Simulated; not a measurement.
## InGaAs₂: the gap under strain

InGaAs₂, P-4m2, a = 4.153 Å, c = 5.922 Å. The structure is a Materials Project entry; whether it is the stable form wasn't checked. The program: r2SCAN, PAW, 500 eV, Γ-centred 8×8×6 mesh on 4 atoms, Gaussian smearing 0.01 eV; no spin polarisation. Series: uniaxial strain along c, with a, b and atoms relaxed; x is the strain in per cent. The gap is sought over the whole zone.

| x (%) | gap y (eV) |
| --- | --- |
| -3.0 | 0.397 |
| -2.0 | 0.371 |
| -1.0 | 0.336 |
| 0.0 | 0.295 |
| 1.0 | ? |
| 2.0 | 0.207 |
| 3.0 | 0.156 |

Q: Fit y = E0 + c1 x + c2 x² to the other rows, give the deformation potential for this strain, and predict the missing gap.

A: Least squares on the rows shown. y = 0.2969 − 0.04046 x − 0.002210 x². The deformation potential is 100 c1 = -4.05 eV per unit strain. At x = 1.0 the fit asked for gives 0.254 eV. The run gave 0.254 eV, the same to the digits shown.

Spin-orbit coupling is left out; it would lift a valence top of As p states by 0.1 to 0.15 eV. Semilocal functionals give gaps under the measured ones; changes of the gap mostly carry over better.

Time and hardware: 14 of the runs behind this (inputs of 4 atoms) took 36 s to 2.9 min of wall time each (median 57 s), on one thread of Intel Xeon Platinum 8375C (Ice Lake). Among them: r2SCAN single point, 36 s; r2SCAN cell relaxation (6 runs), 2 to 2.9 min each. This isn't a like-for-like benchmark. The hosts were shared, and the program was a development build.
